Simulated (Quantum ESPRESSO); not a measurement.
# AlGaP2 (P-4m2) in Quantum ESPRESSO: reference runs

Reference runs on AlGaP2: the cell as given and a disturbed copy.

All numbers are computed with Quantum ESPRESSO 7.5; they aren't measurements. Logs are shortened: lines on timing, memory, paths and dates and some standing lists are left out, and cuts for length are marked.

### 1 The structure

Symmetry: P-4m2, No. 115, tetragonal system. Conventional cell: a = 3.865 Å, b = 3.865 Å, c = 5.456 Å, α = 90.00°, β = 90.00°, γ = 90.00°. Ga (site symmetry -4m2) has 4 P at 2.37 Å as nearest neighbours. P (site symmetry 2mm) is surrounded by 2 Al at 2.36 Å and 2 Ga at 2.37 Å. Al (site symmetry -4m2) is surrounded by 4 P at 2.36 Å.

The cell comes from a database or a generator and needn't be the stable form of this composition.

### 2 Single point, PBE

The input, pw.in:

```
&CONTROL
  calculation = 'scf'
  prefix = 'pwscf'
  outdir = './tmp'
  pseudo_dir = './pseudo'
  tprnfor = .true.
  tstress = .true.
  disk_io = 'low'
/
&SYSTEM
  ibrav = 0
  nat = 4
  ntyp = 3
  ecutwfc = 70
  ecutrho = 560
  nbnd = 20
  occupations = 'smearing'
  smearing = 'fd'
  degauss = 0.00367493
/
&ELECTRONS
  conv_thr = 8d-10
  electron_maxstep = 120
  mixing_beta = 0.5
/
ATOMIC_SPECIES
Ga    69.7230 Ga.pbe-dn-kjpaw_psl.1.0.0.UPF
P     30.9738 P.pbe-n-rrkjus_psl.1.0.0.UPF
Al    26.9815 Al.pbe-n-kjpaw_psl.1.0.0.UPF
CELL_PARAMETERS angstrom
   3.8654923400    0.0000000000    0.0000000000
   0.0000000000    3.8654923400    0.0000000000
   0.0000000000    0.0000000000    5.4556078100
ATOMIC_POSITIONS crystal
Ga     0.0000000000    0.0000000000    0.0000000000
P      0.5000000000    0.0000000000    0.7496088000
P      0.0000000000    0.5000000000    0.2503912000
Al     0.5000000000    0.5000000000    0.5000000000
K_POINTS automatic
7 7 5 0 0 0
```

The input, pp_density.in:

```
&INPUTPP
  prefix = 'pwscf'
  outdir = './tmp'
  filplot = 'density.dat'
  plot_num = 0
/
&PLOT
  nfile = 1
  filepp(1) = 'density.dat'
  iflag = 3
  output_format = 6
  fileout = 'density.cube'
/
```

The input, pp_potential.in:

```
&INPUTPP
  prefix = 'pwscf'
  outdir = './tmp'
  filplot = 'potential.dat'
  plot_num = 11
/
&PLOT
  nfile = 1
  filepp(1) = 'potential.dat'
  iflag = 3
  output_format = 6
  fileout = 'potential.cube'
/
```

Potentials or basis: SSSP 1.3 efficiency PBE.

Command:

```
$ OMP_NUM_THREADS=1 pw.x -in pw.in > pw.out
$ OMP_NUM_THREADS=1 pp.x -in pp_density.in > pp_density.out
$ OMP_NUM_THREADS=1 pp.x -in pp_potential.in > pp_potential.out
```

pw.out:

```text
This program is part of the open-source Quantum ESPRESSO suite
     for quantum simulation of materials; please cite
         "P. Giannozzi et al., J. Phys.:Condens. Matter 21 395502 (2009);
         "P. Giannozzi et al., J. Phys.:Condens. Matter 29 465901 (2017);
         "P. Giannozzi et al., J. Chem. Phys. 152 154105 (2020);
     in publications or presentations arising from this work. More details at

     file Ga.pbe-dn-kjpaw_psl.1.0.0.UPF: wavefunction(s)  4S renormalized
     file Al.pbe-n-kjpaw_psl.1.0.0.UPF: wavefunction(s)  3S 3P renormalized
     Message from routine setup:
     using ibrav=0 with symmetry is DISCOURAGED, use correct ibrav instead

     G-vector sticks info
     --------------------
     sticks:   dense  smooth     PW     G-vecs:    dense   smooth      PW
     Sum        2377    1201    341               123053    43647    6649

     Using Slab Decomposition

     bravais-lattice index     =            0
     lattice parameter (alat)  =       7.3047  a.u.
     unit-cell volume          =     550.1098 (a.u.)^3
     number of atoms/cell      =            4
     number of atomic types    =            3
     number of electrons       =        26.00
     number of Kohn-Sham states=           20
     kinetic-energy cutoff     =      70.0000  Ry
     charge density cutoff     =     560.0000  Ry
     scf convergence threshold =      8.0E-10
     mixing beta               =       0.5000
     number of iterations used =            8  plain     mixing
     Exchange-correlation= SLA  PW   PBX  PBC
                           (   1   4   3   4   0   0   0)

     celldm(1)=   7.304722  celldm(2)=   0.000000  celldm(3)=   0.000000
     celldm(4)=   0.000000  celldm(5)=   0.000000  celldm(6)=   0.000000

     crystal axes: (cart. coord. in units of alat)
               a(1) = (   1.000000   0.000000   0.000000 )
               a(2) = (   0.000000   1.000000   0.000000 )
               a(3) = (   0.000000   0.000000   1.411362 )

     reciprocal axes: (cart. coord. in units 2 pi/alat)
               b(1) = (  1.000000  0.000000  0.000000 )
               b(2) = (  0.000000  1.000000  0.000000 )
               b(3) = (  0.000000  0.000000  0.708536 )

     PseudoPot. # 1 for Ga read from file:
     Ga.pbe-dn-kjpaw_psl.1.0.0.UPF
     Pseudo is Projector augmented-wave + core cor, Zval = 13.0
     Generated using "atomic" code by A. Dal Corso  v.5.1
     Shape of augmentation charge: PSQ
     Using radial grid of 1205 points,  6 beta functions with:
                l(1) =   0
                l(2) =   0
                l(3) =   1
                l(4) =   1
                l(5) =   2
                l(6) =   2
     Q(r) pseudized with 0 coefficients

     PseudoPot. # 2 for P  read from file:
     P.pbe-n-rrkjus_psl.1.0.0.UPF
     Pseudo is Ultrasoft + core correction, Zval =  5.0
     Generated using "atomic" code by A. Dal Corso  v.5.1
     Using radial grid of 1147 points,  6 beta functions with:
                l(1) =   0
                l(2) =   0
                l(3) =   1
                l(4) =   1
                l(5) =   2
                l(6) =   2
     Q(r) pseudized with 0 coefficients

     PseudoPot. # 3 for Al read from file:
     Al.pbe-n-kjpaw_psl.1.0.0.UPF
     Pseudo is Projector augmented-wave + core cor, Zval =  3.0
     Generated using "atomic" code by A. Dal Corso  v.5.1
     Shape of augmentation charge: PSQ
     Using radial grid of 1135 points,  6 beta functions with:
                l(1) =   0
                l(2) =   0
                l(3) =   1
                l(4) =   1
                l(5) =   2
                l(6) =   2
     Q(r) pseudized with 0 coefficients

     atomic species   valence    mass     pseudopotential
     Ga               13.00    69.72300     Ga( 1.00)
     P                 5.00    30.97380     P ( 1.00)
     Al                3.00    26.98150     Al( 1.00)

      8 Sym. Ops. (no inversion) found

   Cartesian axes

     site n.     atom                  positions (alat units)
         1        Ga     tau(   1) = (   0.0000000   0.0000000   0.0000000  )
         2        P      tau(   2) = (   0.5000000   0.0000000   1.0579691  )
         3        P      tau(   3) = (   0.0000000   0.5000000   0.3533925  )
         4        Al     tau(   4) = (   0.5000000   0.5000000   0.7056808  )

     number of k points=    30  Fermi-Dirac smearing, width (Ry)=  0.0037
                       cart. coord. in units 2pi/alat
        k(    1) = (   0.0000000   0.0000000   0.0000000), wk =   0.0081633
        k(    2) = (   0.0000000   0.0000000   0.1417071), wk =   0.0163265
        k(    3) = (   0.0000000   0.0000000   0.2834142), wk =   0.0163265
        k(    4) = (   0.0000000   0.1428571   0.0000000), wk =   0.0326531
        k(    5) = (   0.0000000   0.1428571   0.1417071), wk =   0.0653061
        k(    6) = (   0.0000000   0.1428571   0.2834142), wk =   0.0653061
[... 22 lines left out ...]
        k(   29) = (   0.4285714   0.4285714   0.1417071), wk =   0.0653061
        k(   30) = (   0.4285714   0.4285714   0.2834142), wk =   0.0653061

     Dense  grid:   123053 G-vectors     FFT dimensions: (  60,  60,  80)

     Smooth grid:    43647 G-vectors     FFT dimensions: (  40,  40,  60)

     Initial potential from superposition of free atoms

     starting charge      25.9944, renormalised to      26.0000
     Starting wfcs are   21 randomized atomic wfcs

     Self-consistent Calculation

     iteration #  1     ecut=    70.00 Ry     beta= 0.50
     Davidson diagonalization with overlap
     ethr =  1.00E-02,  avg # of iterations =  4.3

     Threshold (ethr) on eigenvalues was too large:
     Diagonalizing with lowered threshold

     Davidson diagonalization with overlap
     ethr =  6.16E-04,  avg # of iterations =  4.6

     total energy              =    -345.61973025 Ry
     estimated scf accuracy    <       0.16947110 Ry

     iteration #  2     ecut=    70.00 Ry     beta= 0.50
     Davidson diagonalization with overlap
     ethr =  6.52E-04,  avg # of iterations =  2.6

     total energy              =    -345.65092094 Ry
     estimated scf accuracy    <       0.01626207 Ry

     iteration #  3     ecut=    70.00 Ry     beta= 0.50
     Davidson diagonalization with overlap
     c_bands:  1 eigenvalues not converged
     c_bands:  1 eigenvalues not converged
     ethr =  6.25E-05,  avg # of iterations =  9.7

     total energy              =    -345.67109180 Ry
     estimated scf accuracy    <       0.00587647 Ry

     iteration #  4     ecut=    70.00 Ry     beta= 0.50
     Davidson diagonalization with overlap
     c_bands:  1 eigenvalues not converged
     ethr =  2.26E-05,  avg # of iterations =  4.9

     total energy              =    -345.67196585 Ry
     estimated scf accuracy    <       0.00135243 Ry

     iteration #  5     ecut=    70.00 Ry     beta= 0.50
     Davidson diagonalization with overlap
     c_bands:  1 eigenvalues not converged
     ethr =  5.20E-06,  avg # of iterations =  7.4

     total energy              =    -345.67247062 Ry
     estimated scf accuracy    <       0.00009905 Ry

     iteration #  6     ecut=    70.00 Ry     beta= 0.50
     Davidson diagonalization with overlap
     c_bands:  1 eigenvalues not converged
     ethr =  3.81E-07,  avg # of iterations =  7.7

     total energy              =    -345.67258871 Ry
     estimated scf accuracy    <       0.00004801 Ry
[... 37 lines left out ...]
     iteration # 12     ecut=    70.00 Ry     beta= 0.50
     Davidson diagonalization with overlap
     ethr =  3.61E-10,  avg # of iterations =  8.1

     total energy              =    -345.67259602 Ry
     estimated scf accuracy    <       0.00000004 Ry

     iteration # 13     ecut=    70.00 Ry     beta= 0.50
     Davidson diagonalization with overlap
     ethr =  1.40E-10,  avg # of iterations =  5.0

     total energy              =    -345.67259603 Ry
     estimated scf accuracy    <       0.00000001 Ry

     iteration # 14     ecut=    70.00 Ry     beta= 0.50
     Davidson diagonalization with overlap
     ethr =  5.34E-11,  avg # of iterations =  1.4

     total energy              =    -345.67259603 Ry
     estimated scf accuracy    <          6.1E-09 Ry

     iteration # 15     ecut=    70.00 Ry     beta= 0.50
     Davidson diagonalization with overlap
     ethr =  2.33E-11,  avg # of iterations =  3.2

     total energy              =    -345.67259603 Ry
     estimated scf accuracy    <          2.3E-09 Ry

     iteration # 16     ecut=    70.00 Ry     beta= 0.50
     Davidson diagonalization with overlap
     ethr =  8.66E-12,  avg # of iterations =  5.6

     End of self-consistent calculation

          k = 0.0000 0.0000 0.0000 (  5463 PWs)   bands (ev):

    -8.3855  -8.2984  -8.2984  -8.2518  -8.2213  -5.9844  -3.3315  -0.0034
     3.6068   3.6068   5.9509   5.9927   5.9927   7.6794   7.8503   8.8249
    10.2154  10.2178  10.2178  15.1225

          k = 0.0000 0.0000 0.1417 (  5443 PWs)   bands (ev):

    -8.3872  -8.2986  -8.2986  -8.2512  -8.2213  -5.8291  -3.7855   0.6195
     3.7567   3.7567   5.0593   5.6175   5.6175   7.6868   8.4370   9.5273
     9.8246  10.7875  10.7875  14.1541

          k = 0.0000 0.0000 0.2834 (  5432 PWs)   bands (ev):

    -8.3899  -8.2990  -8.2990  -8.2503  -8.2212  -5.3958  -4.5794   1.8910
     3.6011   4.1815   4.1815   4.8972   4.8972   8.1022   8.9253   9.3944
    10.2813  12.0754  12.0754  13.3240

          k = 0.0000 0.1429 0.0000 (  5435 PWs)   bands (ev):

    -8.3799  -8.3073  -8.2980  -8.2489  -8.2237  -5.8218  -3.3176   0.0780
     2.9246   3.7403   4.8398   5.5508   5.9340   7.9524   8.9170   9.5292
    10.2692  10.3704  10.9029  14.3491

          k = 0.0000 0.1429 0.1417 (  5444 PWs)   bands (ev):

    -8.3816  -8.3075  -8.2982  -8.2482  -8.2237  -5.6705  -3.7235   0.5652
     3.1747   3.8842   3.9841   5.6110   5.7273   8.1131   8.9886   9.5666
    10.5196  10.8042  11.2890  14.1628

          k = 0.0000 0.1429 0.2834 (  5449 PWs)   bands (ev):

    -8.3843  -8.3078  -8.2985  -8.2472  -8.2237  -5.2502  -4.4645   1.5310
     2.8064   3.9513   4.2899   4.9596   4.9755   8.5901   9.3294  10.0830
    10.4693  11.7405  11.7853  12.5236

          k = 0.0000 0.2857 0.0000 (  5438 PWs)   bands (ev):

    -8.3690  -8.3253  -8.2971  -8.2419  -8.2291  -5.3556  -3.4158   0.2589
     2.2527   3.1671   4.1191   4.5387   5.7082   8.4334   9.6808  10.6355
    10.8151  11.5691  11.9815  13.4771

          k = 0.0000 0.2857 0.1417 (  5435 PWs)   bands (ev):

    -8.3708  -8.3254  -8.2973  -8.2412  -8.2291  -5.2198  -3.6575   0.2902
     2.3668   2.8665   4.2414   5.1713   5.5235   8.5141   8.9551  10.8495
    11.0311  11.5548  12.5614  12.9973
[... 103 lines left out ...]
          k = 0.2857 0.4286 0.1417 (  5443 PWs)   bands (ev):

    -8.3600  -8.3447  -8.2824  -8.2442  -8.2311  -4.0412  -3.5130   0.1017
     1.1319   2.6124   3.3474   3.9990   4.0856   8.2824   8.7215  10.0575
    10.9689  12.8906  13.1929  13.7784

          k = 0.2857 0.4286 0.2834 (  5433 PWs)   bands (ev):

    -8.3620  -8.3456  -8.2825  -8.2440  -8.2301  -3.8624  -3.5974   0.0069
     0.8210   2.6035   2.9863   4.1424   4.2751   8.9501   9.7789  10.7321
    11.6689  11.9637  12.8417  13.3897

          k = 0.4286 0.4286 0.0000 (  5464 PWs)   bands (ev):

    -8.3562  -8.3540  -8.2693  -8.2503  -8.2287  -3.6001  -3.3242  -0.3342
     0.7139   3.4164   3.4524   3.6999   3.7062   7.6247   8.0109   8.0266
     8.9029  15.7395  15.9833  16.0811

          k = 0.4286 0.4286 0.1417 (  5449 PWs)   bands (ev):

    -8.3573  -8.3549  -8.2693  -8.2502  -8.2282  -3.5507  -3.3216  -0.2795
     0.7624   2.7406   3.2906   3.5020   3.7782   8.0255   8.4510   8.9790
     9.7821  14.0980  15.1421  15.2379

          k = 0.4286 0.4286 0.2834 (  5425 PWs)   bands (ev):

    -8.3590  -8.3562  -8.2694  -8.2499  -8.2273  -3.4439  -3.3416  -0.1859
     0.8465   2.3725   2.6518   3.3291   3.5271   9.3581  10.0342  10.6923
    11.4133  11.8551  12.8542  13.2676

     the Fermi energy is     6.8025 ev

!    total energy              =    -345.67259603 Ry
     estimated scf accuracy    <          1.1E-10 Ry
     smearing contrib. (-TS)   =      -0.00000000 Ry
     internal energy E=F+TS    =    -345.67259603 Ry

     The total energy is F=E-TS. E is the sum of the following terms:
     one-electron contribution =    -133.45856533 Ry
     hartree contribution      =      85.85511138 Ry
     xc contribution           =     -49.59027219 Ry
     ewald contribution        =    -102.45671357 Ry
     one-center paw contrib.   =    -146.02215632 Ry

     convergence has been achieved in  16 iterations

     Forces acting on atoms (cartesian axes, Ry/au):

     atom    1 type  1   force =     0.00000000    0.00000000    0.00000000
     atom    2 type  2   force =     0.00000000    0.00000000   -0.00206654
     atom    3 type  2   force =     0.00000000    0.00000000    0.00206654
     atom    4 type  3   force =     0.00000000    0.00000000    0.00000000

     Total force =     0.002923     Total SCF correction =     0.000000

     Computing stress (Cartesian axis) and pressure

          total   stress  (Ry/bohr**3)                   (kbar)     P=       20.18
   0.00013643  -0.00000000   0.00000000           20.07       -0.00        0.00
  -0.00000000   0.00013643   0.00000000           -0.00       20.07        0.00
   0.00000000   0.00000000   0.00013868            0.00        0.00       20.40

=------------------------------------------------------------------------------=
   JOB DONE.
=------------------------------------------------------------------------------=
```

It took 3 min on 1 thread of Arm Neoverse V1, shared host; peak memory 0.52 GiB.

What came out:

* Free energy: -4703.1153 eV
* Pressure: 2.0 GPa
* Largest force: 0.053 eV/Å
* Band gap on the k mesh: 1.63 eV, indirect (least direct gap 1.69 eV)

Forces in eV/Å, atoms in the order of the input:
```
Ga   0.000  0.000  0.000
P    0.000  0.000 -0.053
P    0.000  0.000  0.053
Al   0.000  0.000  0.000
```

Levels at points of the mesh, in eV from the valence-band top:
```tsv
k point	band 11	band 12	band 13	band 14	band 15	band 16
(0.00, 0.00, 0.00)	-0.04	0.00	0.00	1.69	1.86	2.83
```

Caveat: an odd mesh through Γ misses points on the zone boundary, where band edges often lie. PBE gaps usually lie below the measured ones, often by a third to a half.

### 3 Single point, PBE (atoms moved at random, drawn with an rms of 0.05 Å)

pw.in: that of step 2 with these lines changed.

```diff
@@ -7,3 +7,3 @@
   tstress = .true.
-  disk_io = 'low'
+  disk_io = 'nowf'
 /
@@ -34,6 +34,6 @@
 ATOMIC_POSITIONS crystal
-Ga     0.0000000000    0.0000000000    0.0000000000
-P      0.5000000000    0.0000000000    0.7496088000
-P      0.0000000000    0.5000000000    0.2503912000
-Al     0.5000000000    0.5000000000    0.5000000000
+Ga     0.0071030000    0.0079780000    0.0070700000
+P      0.4986620000   -0.0123460000    0.7497490000
+P     -0.0044400000    0.5078530000    0.2522380000
+Al     0.5050010000    0.5063570000    0.4988520000
 K_POINTS automatic
```

Potentials or basis: SSSP 1.3 efficiency PBE.

Command:

```
$ OMP_NUM_THREADS=1 pw.x -in pw.in > pw.out
```

pw.out:

```text
This program is part of the open-source Quantum ESPRESSO suite
     for quantum simulation of materials; please cite
         "P. Giannozzi et al., J. Phys.:Condens. Matter 21 395502 (2009);
         "P. Giannozzi et al., J. Phys.:Condens. Matter 29 465901 (2017);
         "P. Giannozzi et al., J. Chem. Phys. 152 154105 (2020);
     in publications or presentations arising from this work. More details at

     file Ga.pbe-dn-kjpaw_psl.1.0.0.UPF: wavefunction(s)  4S renormalized
     file Al.pbe-n-kjpaw_psl.1.0.0.UPF: wavefunction(s)  3S 3P renormalized

     G-vector sticks info
     --------------------
     sticks:   dense  smooth     PW     G-vecs:    dense   smooth      PW
     Sum        2377    1201    341               123053    43647    6649

     Using Slab Decomposition

     bravais-lattice index     =            0
     lattice parameter (alat)  =       7.3047  a.u.
     unit-cell volume          =     550.1098 (a.u.)^3
     number of atoms/cell      =            4
[... 203 lines left out ...]
     ethr =  7.64E-12,  avg # of iterations =  5.0

     End of self-consistent calculation

     Number of k-points >= 100: set verbosity='high' to print the bands.

     the Fermi energy is     6.8078 ev

!    total energy              =    -345.66885575 Ry
     estimated scf accuracy    <          3.0E-10 Ry
     smearing contrib. (-TS)   =      -0.00000000 Ry
     internal energy E=F+TS    =    -345.66885574 Ry

     The total energy is F=E-TS. E is the sum of the following terms:
     one-electron contribution =    -133.29523442 Ry
     hartree contribution      =      85.76594243 Ry
     xc contribution           =     -49.59024512 Ry
     ewald contribution        =    -102.52969902 Ry
     one-center paw contrib.   =    -146.01961961 Ry

     convergence has been achieved in  14 iterations

     Forces acting on atoms (cartesian axes, Ry/au):

     atom    1 type  1   force =    -0.01101457   -0.00327925   -0.01753561
     atom    2 type  2   force =     0.01051689    0.03182702    0.00675114
     atom    3 type  2   force =     0.01598957   -0.00212538    0.00252282
     atom    4 type  3   force =    -0.01549189   -0.02642240    0.00826166

     Total force =     0.053681     Total SCF correction =     0.000003

     Computing stress (Cartesian axis) and pressure

          total   stress  (Ry/bohr**3)                   (kbar)     P=       21.83
   0.00012399  -0.00000239  -0.00007444           18.24       -0.35      -10.95
  -0.00000239   0.00016912   0.00007835           -0.35       24.88       11.53
  -0.00007444   0.00007835   0.00015203          -10.95       11.53       22.36

=------------------------------------------------------------------------------=
   JOB DONE.
=------------------------------------------------------------------------------=
```

It took 7.3 min on 1 thread of Arm Neoverse V1, shared host; peak memory 0.67 GiB.

Results:

```yaml
Free_energy: -4703.0644 eV
Pressure: 2.2 GPa
Largest_force: 0.879 eV/Å
Band_gap_on_the_k_mesh: 1.46 eV, indirect (least direct gap 1.57 eV)
```

Forces in eV/Å, atoms in the order of the input:
```
Ga  -0.283 -0.084 -0.451
P    0.270  0.818  0.174
P    0.411 -0.055  0.065
Al  -0.398 -0.679  0.212
```

Levels at points of the mesh, in eV from the valence-band top:
```tsv
k point	band 9	band 10	band 11	band 12	band 13	band 14	band 15	band 16	band 17	band 18
(0.00, 0.00, 0.00)	-2.50	-2.49	-0.27	-0.12	0.00	1.57	1.76	2.72	4.05	4.11
```

Caveat: an odd mesh through Γ misses points on the zone boundary, where band edges often lie.
